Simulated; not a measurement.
Here is a calculation.

File input.yaml:

```yaml
crystal:
  lattice:
    - [-1.9750285596, 1.9750285596, 6.3954343597]
    - [1.9750285596, -1.9750285596, 6.3954343597]
    - [1.9750285596, 1.9750285596, -6.3954343597]
  atoms:
    - { symbol: Ba, position: [0.0, 0.0, 0.0] }
    - { symbol: Rh, position: [0.25, 0.75, 0.5] }
    - { symbol: Rh, position: [0.75, 0.25, 0.5] }
    - { symbol: P, position: [0.34906778, 0.34906778, 0.0] }
    - { symbol: P, position: [0.65093222, 0.65093222, 0.0] }
hamiltonian:
  xc: pbe
  pseudopotentials: { kind: paw }
  dispersion: d4
kpoints:
  mp_grid: { grid: [9, 9, 9] }
scf:
  occupations: { method: fermi_dirac, width: 0.05 }
output:
  forces: true
  stress: true
relax:
  f_tol: 0.01
  max_steps: 40
  cell: { stress_tol: 0.05 }
```

Potentials or basis: built-in PAW.

Run with:

```sh
$ dft run input.yaml --threads 2 --pin off --max-ram 5632MiB --backend cpu --events-out ev --progress --plain --runs-dir out
```

(1) What does it give for the relaxed cell?

(2) Estimate the relaxed volume.

Answers

(1) a = 6.863 Å, b = 6.863 Å, c = 6.863 Å, α = 146.84°, β = 146.84°, γ = 47.60°.

(2) 19.27 Å³/atom.

The PBE+D4 cell relaxation behind this (5 atoms in its input) took 21 s on 2 threads of Intel Xeon Platinum 8488C (Sapphire Rapids), with a peak memory of 0.67 GiB. The host was shared with other jobs. The program was a development build.
